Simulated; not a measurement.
# CuCl: equation of state, part 2 of 4

Aim: scale the cell of CuCl up and down at fixed shape and fractional positions, and get the equilibrium volume and bulk modulus with LAPW, PAW and all-electron datasets made for the crystal.

DFT PBE; a database cell (COD). «Crystal datasets» are all-electron PAW datasets made for this crystal.

## 5. Volume × 0.98, LAPW

File input.yaml:

```yaml
crystal:
  lattice:
    - [3.8837578872, 0.0, 0.0]
    - [-1.9418789436, 3.3634329925, 0.0]
    - [0.0, 0.0, 6.3769114534]
  atoms:
    - { symbol: Cu, position: [0.3333333333, 0.6666666667, 0.0] }
    - { symbol: Cu, position: [0.6666666667, 0.3333333333, 0.5] }
    - { symbol: Cl, position: [0.3333333333, 0.6666666667, 0.385] }
    - { symbol: Cl, position: [0.6666666667, 0.3333333333, 0.885] }
kpoints:
  mp_grid: { grid: [12, 12, 7] }
  band_path:
    path:
      - [0.0, 0.0, 0.0]
      - [0.5, 0.0, 0.0]
      - [0.3333333333, 0.3333333333, 0.0]
      - [0.0, 0.0, 0.0]
      - [0.0, 0.0, 0.5]
      - [0.5, 0.0, 0.5]
      - [0.3333333333, 0.3333333333, 0.5]
      - [0.0, 0.0, 0.5]
      - [0.5, 0.0, 0.5]
    npoints: 5
scf:
  occupations: { method: fermi_dirac, width: 0.03 }
hamiltonian:
  xc: pbe
  pseudopotentials: { kind: all_electron, lapw: { basis_error: 0.001 } }
output:
  forces: true
  stress: true
  eigenvalues: true
```

Command:

```
dft run input.yaml --threads 1 --pin off --max-ram 6144MiB --backend cpu --events-out ev --progress --plain --runs-dir out
```

The program printed, cut to the lines that bear on the results:

```text
LAPW: plane waves up to 8.593 Å⁻¹, error target 1.0e-3 eV per atom; small_component_spin mean_spin; Cl in spheres of 1.056 Å, 15 of its electrons in bands, Dirac shells []; Cu in spheres of 1.303 Å, 19 of its electrons in bands, Dirac shells []
[...]
Pseudopotentials: kind: all_electron
Pseudopotential: Cu, LAPW, valence charge 19, Koelling and Harmon's equation, gaussian nucleus
[...]
  atom   1  Cu    -0.00000000    -0.00000000     0.06132067
  atom   2  Cu     0.00000000     0.00000000     0.06132067
  atom   3  Cl    -0.00000000    -0.00000000    -0.06131869
  atom   4  Cl     0.00000000     0.00000000    -0.06131869
[...]
--- Stress (GPa, compression-positive) ---
       -1.450611       0.000000       0.000000
        0.000000      -1.450611      -0.000000
        0.000000       0.000000      -2.055009
  P = ⅓ Tr σ = -1.6521 GPa (-16.521 kbar)
--- Band table (eV; the first three rows and the last of 76) ---
[...]
```

Wall time 1.8 min (1 thread of Intel Xeon Platinum 8488C (Sapphire Rapids), shared host); peak memory 0.63 GiB.

Result: pressure -1.65 GPa; gap 0.47 eV, direct at Γ; largest force 0.061 eV/Å.

## 6. Volume × 0.98, PAW

File input.yaml:

```yaml
crystal:
  lattice:
    - [3.8837578872, 0.0, 0.0]
    - [-1.9418789436, 3.3634329925, 0.0]
    - [0.0, 0.0, 6.3769114534]
  atoms:
    - { symbol: Cu, position: [0.3333333333, 0.6666666667, 0.0] }
    - { symbol: Cu, position: [0.6666666667, 0.3333333333, 0.5] }
    - { symbol: Cl, position: [0.3333333333, 0.6666666667, 0.385] }
    - { symbol: Cl, position: [0.6666666667, 0.3333333333, 0.885] }
kpoints:
  mp_grid: { grid: [12, 12, 7] }
scf:
  occupations: { method: fermi_dirac, width: 0.03 }
hamiltonian:
  xc: pbe
  pseudopotentials: { kind: paw }
output:
  forces: true
  stress: true
  eigenvalues: true
  efg: { contact_densities: true }
  write_density: true
  write_potential: true
  elf: true
  volumetric_format: npy
```

Command:

```
dft run input.yaml --threads 1 --pin off --max-ram 6144MiB --backend cpu --events-out ev --progress --plain --runs-dir out
```

The program printed:

```text
Engine: dft
Pseudopotentials: kind: paw
Pseudopotential: Cu, paw, valence charge 19, recommended cutoff 420 eV (normal)
Pseudopotential: Cl, paw, valence charge 7, recommended cutoff 420 eV (normal)
Functional definition: PBE
  parameter kappa = 0.804
  parameter beta = 0.06672455060314922
  exchange = pbe_x(kappa = kappa, mu = beta*pi^2/3)
  correlation = pbe_c(beta = beta)
Crystal: 4 atoms, lattice volume = 83.300 Å³
Basis set: ecut = 420 eV, 1665 PW (Γ), exchange–correlation on 54×54×90 points (8 copies of the dense FFT grid, shifted against one another)
Bands: 32, of which v1, the nominal top of the filled ones, is band 26 counted from 1 (25 counted from 0)
Symmetry: 12 space group operations
Space group: P63mc (ITA 186), of the structure as read, at distance tolerance 4.4e-5 Å
k-points: 76 of 1008 (time reversal used)
Non-local potential: Cu, projectors of the file, l = 0: 3, l = 1: 2, l = 2: 3, l = 3: 1
Non-local potential: Cl, projectors of the file, l = 0: 2, l = 1: 2, l = 2: 2
PAW form: soft (Blöchl's): semilocal exchange-correlation on the pseudo side does not see the compensation charge
PAW one-centre angular grid: Cu, 590 points (default); XC on 64 Gauss nodes
PAW one-centre angular grid: Cl, 110 points (default); XC on 64 Gauss nodes
Initial density: superposition of atomic densities (neutral atoms: chi_scale 0, normalization atom), corrected by the library's trained network
Initial wavefunctions: pseudopotential atomic-orbital guess
Functional: x = pbe(κ = 0.804, μ = 0.2195149727645171), c = pbe(β = 0.06672455060314922)
SCF iter   1: F=—  HF=-15410.829085 eV  |F-HF|=—  |Δ(HF+E_count)|=         —  Δρ=1.26e-3  dr2=8.14e-4  ethr=1.77e-3  ⟨swp⟩=6.5  Hψ=10544  notcnv=0  defer=3
preconditioner: auto → Resta (q_TF=auto, 2.522 Å⁻¹)  ε∞=7.7  [insulator: Δε(μ)=0.482 eV  Ē_g=9.409 eV  σ=0.030 eV  W_gap=1.00  n_scr=22 (ndim 8)  ℏωp=24.4 eV  f_vac=0.159  D(μ)=0.00/eV (n_scr^D=0)  ε∞_Penn≈7.7]
SCF iter   2: F=—  HF=-15410.829514 eV  |F-HF|=—  |Δ(HF+E_count)|=   4.29e-4  Δρ=8.48e-4  dr2=3.51e-4  ethr=1.57e-6  ⟨swp⟩=2.6  Hψ=5473  notcnv=0  defer=18
SCF iter   3: F=—  HF=-15410.829411 eV  |F-HF|=—  |Δ(HF+E_count)|=   1.03e-4  Δρ=3.59e-4  dr2=1.01e-4  ethr=6.75e-7  ⟨swp⟩=3.0  Hψ=4262  notcnv=0  defer=19
SCF iter   4: F=—  HF=-15410.829443 eV  |F-HF|=—  |Δ(HF+E_count)|=   3.24e-5  Δρ=1.12e-4  dr2=1.56e-5  ethr=1.95e-7  ⟨swp⟩=2.1  Hψ=3290  notcnv=0  defer=19
SCF iter   5: F=—  HF=-15410.829454 eV  |F-HF|=—  |Δ(HF+E_count)|=   1.10e-5  Δρ=4.87e-5  dr2=3.05e-6  ethr=3.00e-8  ⟨swp⟩=2.0  Hψ=3397  notcnv=0  defer=19
SCF iter   6: F=—  HF=-15410.829457 eV  |F-HF|=—  |Δ(HF+E_count)|=   2.90e-6  Δρ=1.34e-5  dr2=1.77e-7  ethr=5.87e-9  ⟨swp⟩=2.0  Hψ=3476  notcnv=0  defer=19
SCF iter   7: F=-15410.829457 eV  HF=-15410.829457 eV  |F-HF|=1.49e-8  |Δ(HF+E_count)|=   2.54e-7  Δρ=4.81e-6  dr2=2.00e-8  ethr=1.92e-10  ⟨swp⟩=11.9  Hψ=17642  notcnv=0
SCF 1 converged in 7 iterations: F = -15410.829457 eV  dr2 = 2.00e-8
SCF converged after 7 iterations
Free energy (F): -15410.829457 eV
Harris-Foulkes:  -15410.829457 eV  (|F-HF|=1.49e-8)
Internal energy: -15410.829456 eV  (E = F + TS)
E sigma→0 (E₀):  -15410.829457 eV
Entropy (-TS):   -0.000001 eV (-0.000 meV/atom)
Fermi energy:    7.044775 eV
--- Per-component energies (eV) ---
  E_band       = -1062.898135
  E_kinetic    = 922.567180
  E_local      = -11912.450727  (includes V_loc(G=0)·N_el)
  E_nonlocal   = 875.228829
  E_hartree    = 5238.893228
  E_xc         = -386.870963
  E_vxc        = -466.556059  (∫ρ·V_xc dr)
  E_paw        = -4677.928473  (= ΣΔE_a)
  E_vpaw       = -959.460515  (= ΣTr[D̂ρ^β])
  E_aug_tail   = 0.000778  (compensation charges beyond the density's cutoff)
  E_ewald      = -5470.269307
  E_smearing   = -0.000001  (= −TS)
  E_closure    = -0.000000  (closes the sum)
  Σ components = -15410.829457   (vs F -15410.829457, Δ=0.00e0)
--- Forces (eV/Å), atoms counted from 1 ---
  atom   1  Cu     0.00000000    -0.00000000     0.06100420
  atom   2  Cu     0.00000000     0.00000000     0.06100420
  atom   3  Cl     0.00000000     0.00000000    -0.06097039
  atom   4  Cl    -0.00000000    -0.00000000    -0.06097039
  max |Σ_I F_I| component: 6.76e-5 eV/Å
--- Stress (GPa, compression-positive) ---
       -1.481946       0.000000      -0.000000
        0.000000      -1.481946       0.000000
       -0.000000       0.000000      -2.084879
  P = ⅓ Tr σ = -1.6829 GPa (-16.829 kbar)
--- PAW observables at the nuclei: V_zz in 10²¹ V/m², potentials from the cell's mean, atoms counted from 1 ---
  atom   1  Cu V_zz =    +0.981737   η = 0.0000   by run symmetry: allowed
            electrostatic potential = -3753.694290 V   contact ρ = 147534.140313 e/Å³
  atom   2  Cu V_zz =    +0.981737   η = 0.0000   by run symmetry: allowed
            electrostatic potential = -3753.694290 V   contact ρ = 147534.140313 e/Å³
  atom   3  Cl V_zz =    -1.021189   η = 0.0000   by run symmetry: allowed
            electrostatic potential = -1774.002637 V   contact ρ = 24094.890035 e/Å³
  atom   4  Cl V_zz =    -1.021189   η = 0.0000   by run symmetry: allowed
            electrostatic potential = -1774.002637 V   contact ρ = 24094.890035 e/Å³
--- Band table (eV; the first three rows and the last of 76) ---
  k-point 0: bands = ["-104.1933", "-104.1932", "-61.6251", "-61.6251", "-61.6251", "-61.6251", "-61.6206", "-61.6203", "-10.0668", "-9.6823", "0.4686", "1.9027", "1.9027", "1.9570", "1.9570", "2.1466", "5.3147", "5.3147", "5.4973", "5.4973", "5.5685", "6.3370", "6.3370", "6.5485", "6.7762", "6.7762", "7.2490", "9.3227", "13.3416", "13.3618", "13.3618", "13.5546"]
  k-point 1: bands = ["-104.1933", "-104.1932", "-61.6251", "-61.6251", "-61.6251", "-61.6251", "-61.6206", "-61.6203", "-10.0489", "-9.7025", "0.5339", "1.9048", "1.9048", "1.9537", "1.9537", "2.0332", "5.3260", "5.3260", "5.4914", "5.4914", "5.6126", "6.3554", "6.3554", "6.4396", "6.7520", "6.7520", "7.4991", "9.3120", "13.1684", "13.3432", "13.3735", "13.3735"]
  k-point 2: bands = ["-104.1933", "-104.1932", "-61.6251", "-61.6251", "-61.6251", "-61.6251", "-61.6206", "-61.6204", "-9.9981", "-9.7585", "0.7230", "1.7425", "1.9110", "1.9110", "1.9448", "1.9448", "5.3568", "5.3568", "5.4725", "5.4725", "5.7333", "6.2634", "6.4095", "6.4095", "6.6852", "6.6852", "8.0268", "9.2474", "12.7896", "12.8997", "13.4245", "13.4245"]
  k-point 75: bands = ["-104.1932", "-104.1932", "-61.6253", "-61.6253", "-61.6253", "-61.6253", "-61.6204", "-61.6204", "-9.5713", "-9.5713", "0.6613", "0.6613", "1.2256", "1.3203", "2.0951", "2.0951", "5.2150", "5.2494", "5.4764", "5.4764", "5.6746", "5.6887", "5.6887", "5.7069", "6.0033", "6.0033", "11.0145", "11.0145", "12.2658", "12.6905", "12.7070", "12.7070"]
```

Wall time 15 s (1 thread of Intel Xeon Platinum 8488C (Sapphire Rapids), shared host); peak memory 0.5 GiB.

This run gives: pressure -1.68 GPa; gap on the k mesh 0.47 eV; largest force 0.061 eV/Å; Vzz Cu1 0.98 (η = 0.00), Cl3 -1.02 (η = 0.00) (10²¹ V/m²).

## 7. Volume × 0.98, crystal datasets

input.yaml, as its differences from that of step 6:

```diff
@@ -16,3 +16,3 @@
   xc: pbe
-  pseudopotentials: { kind: paw }
+  pseudopotentials: { kind: all_electron, datasets: crystal }
 output:
@@ -22,5 +22 @@
   efg: { contact_densities: true }
-  write_density: true
-  write_potential: true
-  elf: true
-  volumetric_format: npy
```

Command:

```
dft run input.yaml --threads 1 --pin off --max-ram 6144MiB --backend cpu --events-out ev --progress --plain --runs-dir out
```

The program printed:

```text
hamiltonian.pseudopotentials.datasets: crystal makes datasets for this crystal and solves the spheres of its atoms anew in each pass: cutoff 280.0 eV, the density's 1120.0 eV; for an error of 0.50 meV an atom under PBE, 2.0 meV for the cell; an energy difference from a run of another recipe may be off by several times the error for the cell, under r2SCAN by more, where some 0.1 meV an atom stays at smaller errors; Cl in spheres of 1.095 Å, 7 of its electrons in bands; Cu in spheres of 1.259 Å, 11 of its electrons in bands, 8 on its site; only band paths and densities of states list, in semicore columns, the levels of the semicore shells that are solved separately: 3s of Cu, 3p of Cu
Engine: dft
Pseudopotentials: kind: all_electron
Pseudopotential: Cu, paw, valence charge 19, recommended cutoff 280 eV (normal), Koelling and Harmon's equation, gaussian nucleus
Pseudopotential: Cl, paw, valence charge 7, recommended cutoff 280 eV (normal), Koelling and Harmon's equation, gaussian nucleus
Functional definition: PBE
  parameter kappa = 0.804
  parameter beta = 0.06672455060314922
  exchange = pbe_x(kappa = kappa, mu = beta*pi^2/3)
  correlation = pbe_c(beta = beta)
Crystal: 4 atoms, lattice volume = 83.300 Å³
Basis set: ecut = 280 eV, 893 PW (Γ), exchange–correlation on 48×48×72 points (8 copies of the dense FFT grid, shifted against one another)
Bands: 22, of which v1, the nominal top of the filled ones, is band 18 counted from 1 (17 counted from 0)
Symmetry: 12 space group operations
Space group: P63mc (ITA 186), of the structure as read, at distance tolerance 4.4e-5 Å
k-points: 76 of 1008 (time reversal used)
Non-local potential: Cu, projectors of the file, l = 0: 1, l = 1: 1, l = 2: 2
Non-local potential: Cl, projectors of the file, l = 0: 1, l = 1: 1, l = 2: 2
PAW form: soft (Blöchl's): semilocal exchange-correlation on the pseudo side does not see the compensation charge
PAW one-centre angular grid: Cu, 590 points (default); XC on its mesh's 1897 points in the sphere
PAW one-centre angular grid: Cl, 110 points (default); XC on its mesh's 1905 points in the sphere
Initial density: superposition of atomic densities (neutral atoms: chi_scale 0, normalization atom)
Initial wavefunctions: pseudopotential atomic-orbital guess
Functional: x = pbe(κ = 0.804, μ = 0.2195149727645171), c = pbe(β = 0.06672455060314922)
iter 1 solved again at ethr=4.34e-3 eV; its pass at ethr=1.00e-1 eV (dr2=1.56e0 eV) is discarded
SCF iter   1: F=—  HF=-115186.474880 eV  |F-HF|=—  |Δ(HF+E_count)|=         —  Δρ=3.66e-2  dr2=1.48e0  ethr=4.34e-3  ⟨swp⟩=3.7  Hψ=8840  notcnv=0
preconditioner: auto → Resta (q_TF=auto, 2.372 Å⁻¹)  ε∞=9.7  [insulator: Δε(μ)=0.074 eV  Ē_g=8.257 eV  σ=0.030 eV  W_gap=0.52  n_scr=22 (ndim 8)  ℏωp=24.4 eV  f_vac=0.035  D(μ)=0.14/eV (n_scr^D=0)  ε∞_Penn≈9.7]
SCF iter   2: F=—  HF=-115186.285844 eV  |F-HF|=—  |Δ(HF+E_count)|=   1.89e-1  Δρ=1.61e-2  dr2=1.65e-1  ethr=4.11e-3  ⟨swp⟩=3.2  Hψ=4401  notcnv=0  defer=1
SCF iter   3: F=—  HF=-115186.171427 eV  |F-HF|=—  |Δ(HF+E_count)|=   1.14e-1  Δρ=1.47e-2  dr2=2.08e-1  ethr=4.59e-4  ⟨swp⟩=4.1  Hψ=4837  notcnv=0  defer=2
iter 4 solved again at ethr=4.59e-5 eV; its pass at ethr=4.59e-4 eV (dr2=1.65e-2 eV) is discarded
SCF iter   4: F=—  HF=-115186.125977 eV  |F-HF|=—  |Δ(HF+E_count)|=   4.55e-2  Δρ=4.37e-3  dr2=1.63e-2  ethr=4.59e-5  ⟨swp⟩=2.2  Hψ=7834  notcnv=0  defer=6
SCF iter   5: F=—  HF=-115186.129958 eV  |F-HF|=—  |Δ(HF+E_count)|=   3.98e-3  Δρ=1.80e-3  dr2=2.82e-3  ethr=4.52e-5  ⟨swp⟩=3.2  Hψ=4039  notcnv=0  defer=3
SCF iter   6: F=—  HF=-115186.134056 eV  |F-HF|=—  |Δ(HF+E_count)|=   4.10e-3  Δρ=4.01e-4  dr2=1.99e-4  ethr=7.84e-6  ⟨swp⟩=3.0  Hψ=4236  notcnv=0  defer=1
SCF iter   7: F=—  HF=-115186.134288 eV  |F-HF|=—  |Δ(HF+E_count)|=   2.32e-4  Δρ=3.36e-4  dr2=8.06e-5  ethr=5.52e-7  ⟨swp⟩=3.0  Hψ=3988  notcnv=0  defer=1
SCF iter   8: F=—  HF=-115186.134350 eV  |F-HF|=—  |Δ(HF+E_count)|=   6.21e-5  Δρ=1.00e-4  dr2=9.08e-6  ethr=2.24e-7  ⟨swp⟩=3.0  Hψ=3598  notcnv=0  defer=1
SCF iter   9: F=—  HF=-115186.134374 eV  |F-HF|=—  |Δ(HF+E_count)|=   2.40e-5  Δρ=1.61e-5  dr2=3.91e-7  ethr=2.52e-8  ⟨swp⟩=3.1  Hψ=4248  notcnv=0
SCF iter  10: F=—  HF=-115186.134375 eV  |F-HF|=—  |Δ(HF+E_count)|=   7.24e-7  Δρ=1.12e-5  dr2=1.26e-7  ethr=1.09e-9  ⟨swp⟩=3.0  Hψ=3998  notcnv=0
SCF iter  11: F=-115186.134375 eV  HF=-115186.134375 eV  |F-HF|=1.75e-10  |Δ(HF+E_count)|=   1.66e-8  Δρ=1.96e-6  dr2=3.81e-9  ethr=3.49e-10  ⟨swp⟩=3.4  Hψ=4067  notcnv=0
SCF 1 converged in 11 iterations: F = -115186.134376 eV  dr2 = 3.81e-9
  Residual-converged pass: ⟨swp⟩=4.0  Hψ=4483  notcnv=0  max |occ|·‖R‖ = 6.7e-6 eV (tolerance 6.7e-6 eV)  dr2=4.15e-9  dr2_onsite=2.47e-9  max |Δocc| = 9.4e-12
SCF converged after 11 iterations
Free energy (F): -115186.134376 eV
Harris-Foulkes:  -115186.134376 eV  (|F-HF|=1.75e-10)
Internal energy: -115186.134375 eV  (E = F + TS)
E sigma→0 (E₀):  -115186.134375 eV
Entropy (-TS):   -0.000001 eV (-0.000 meV/atom)
Past the cutoff: the bands carry plane waves up to 1.75 times it, of which those up to 1.5 times it add -0.000353 eV an atom, each by itself; the spheres take 0.000390 eV an atom off the energy for waves past 1.75 times it
By the cutoff:   a pressure is off by up to 0.008 GPa (1.2 times the spheres' own share and the shells' term, over an atom's volume, and 0.004 GPa: a bound that held against runs at twice the plane waves)
Past the cutoffs: a stress includes 0.0031 GPa for waves and charges beyond them, in addition to the slope of what the spheres take
In the spheres:  the bands' charges fall short by 1.1e-7 e at most (sound up to 1e-3), those of shells solved beside the bands by 5.2e-8 e (sound up to 5e-4)
Fermi energy:    7.355724 eV
--- Per-component energies (eV) ---
  The terms above E_closure are by the made datasets' own strengths, without shells solved beside the bands.
--- Forces (eV/Å), atoms counted from 1 ---
  atom   1  Cu     0.00000000    -0.00000000     0.06132766
  atom   2  Cu     0.00000000     0.00000000     0.06132766
  atom   3  Cl    -0.00000000    -0.00000000    -0.06132224
  atom   4  Cl     0.00000000     0.00000000    -0.06132224
  max |Σ_I F_I| component: 1.08e-5 eV/Å
--- Stress (GPa, compression-positive) ---
       -1.453147       0.000000      -0.000000
        0.000000      -1.453147       0.000000
       -0.000000       0.000000      -2.057406
  P = ⅓ Tr σ = -1.6546 GPa (-16.546 kbar)
  It holds what live shells' own plane waves past their cutoff add
--- PAW observables at the nuclei: V_zz in 10²¹ V/m², potentials from the cell's mean, atoms counted from 1 ---
  atom   1  Cu V_zz =    +0.967718   η = 0.0000   by run symmetry: allowed
            electrostatic potential = -3753.595177 V   contact ρ = 147605.806344 e/Å³
  atom   2  Cu V_zz =    +0.967718   η = 0.0000   by run symmetry: allowed
            electrostatic potential = -3753.595177 V   contact ρ = 147605.806344 e/Å³
  atom   3  Cl V_zz =    -1.012328   η = 0.0000   by run symmetry: allowed
            electrostatic potential = -1774.002684 V   contact ρ = 24119.717101 e/Å³
  atom   4  Cl V_zz =    -1.012328   η = 0.0000   by run symmetry: allowed
            electrostatic potential = -1774.002684 V   contact ρ = 24119.717101 e/Å³
--- Band table (eV; the first three rows and the last of 76) ---
  k-point 0: bands = ["-9.7552", "-9.3715", "0.7801", "2.2128", "2.2128", "2.2667", "2.2667", "2.4565", "5.6261", "5.6261", "5.8087", "5.8087", "5.8799", "6.6482", "6.6482", "6.8589", "7.0869", "7.0869", "7.5602", "9.6334"]
  k-point 1: bands = ["-9.7373", "-9.3917", "0.8453", "2.2149", "2.2149", "2.2634", "2.2634", "2.3431", "5.6374", "5.6374", "5.8027", "5.8027", "5.9239", "6.6666", "6.6666", "6.7503", "7.0627", "7.0627", "7.8101", "9.6228"]
  k-point 2: bands = ["-9.6866", "-9.4476", "1.0341", "2.0526", "2.2211", "2.2211", "2.2546", "2.2546", "5.6681", "5.6681", "5.7838", "5.7838", "6.0447", "6.5743", "6.7206", "6.7206", "6.9960", "6.9960", "8.3377", "9.5583"]
  k-point 75: bands = ["-9.2606", "-9.2606", "0.9721", "0.9721", "1.5366", "1.6311", "2.4056", "2.4056", "5.5267", "5.5611", "5.7877", "5.7877", "5.9858", "6.0003", "6.0003", "6.0180", "6.3146", "6.3146", "11.3267", "11.3267"]
```

It took 33 s on 1 thread of Intel Xeon Platinum 8488C (Sapphire Rapids), shared host; peak memory 0.95 GiB.

This run gives: pressure -1.65 GPa; gap on the k mesh 0.47 eV; largest force 0.061 eV/Å; Vzz Cu1 0.97 (η = 0.00), Cl3 -1.01 (η = 0.00) (10²¹ V/m²).

## 8. Volume × 1.01, LAPW

File input.yaml:

```yaml
crystal:
  lattice:
    - [3.9229904202, 0.0, 0.0]
    - [-1.9614952101, 3.3974093628, 0.0]
    - [0.0, 0.0, 6.4413290603]
  atoms:
    - { symbol: Cu, position: [0.3333333333, 0.6666666667, 0.0] }
    - { symbol: Cu, position: [0.6666666667, 0.3333333333, 0.5] }
    - { symbol: Cl, position: [0.3333333333, 0.6666666667, 0.385] }
    - { symbol: Cl, position: [0.6666666667, 0.3333333333, 0.885] }
kpoints:
  mp_grid: { grid: [12, 12, 7] }
  band_path:
    path:
      - [0.0, 0.0, 0.0]
      - [0.5, 0.0, 0.0]
      - [0.3333333333, 0.3333333333, 0.0]
      - [0.0, 0.0, 0.0]
      - [0.0, 0.0, 0.5]
      - [0.5, 0.0, 0.5]
      - [0.3333333333, 0.3333333333, 0.5]
      - [0.0, 0.0, 0.5]
      - [0.5, 0.0, 0.5]
    npoints: 5
scf:
  occupations: { method: fermi_dirac, width: 0.03 }
hamiltonian:
  xc: pbe
  pseudopotentials: { kind: all_electron, lapw: { basis_error: 0.001 } }
output:
  forces: true
  stress: true
  eigenvalues: true
```

Command:

```
dft run input.yaml --threads 1 --pin off --max-ram 6144MiB --backend cpu --events-out ev --progress --plain --runs-dir out
```

The program printed, cut to the lines that bear on the results:

```text
LAPW: plane waves up to 8.504 Å⁻¹, error target 1.0e-3 eV per atom; small_component_spin mean_spin; Cl in spheres of 1.068 Å, 15 of its electrons in bands, Dirac shells []; Cu in spheres of 1.315 Å, 19 of its electrons in bands, Dirac shells []
[...]
Pseudopotentials: kind: all_electron
Pseudopotential: Cu, LAPW, valence charge 19, Koelling and Harmon's equation, gaussian nucleus
[...]
  atom   1  Cu     0.00000000     0.00000000     0.03669736
  atom   2  Cu    -0.00000000    -0.00000000     0.03669736
  atom   3  Cl    -0.00000000     0.00000000    -0.03669566
  atom   4  Cl    -0.00000000    -0.00000000    -0.03669566
[...]
--- Stress (GPa, compression-positive) ---
       -2.635717      -0.000000       0.000000
       -0.000000      -2.635717       0.000000
        0.000000       0.000000      -2.973237
  P = ⅓ Tr σ = -2.7482 GPa (-27.482 kbar)
--- Band table (eV; the first three rows and the last of 76) ---
[...]
```

It took 92 s on 1 thread of Intel Xeon Platinum 8488C (Sapphire Rapids), shared host; peak memory 0.63 GiB.

Result: pressure -2.75 GPa; gap 0.43 eV, direct at Γ; largest force 0.037 eV/Å.

(Continued in part 3 of 4.)
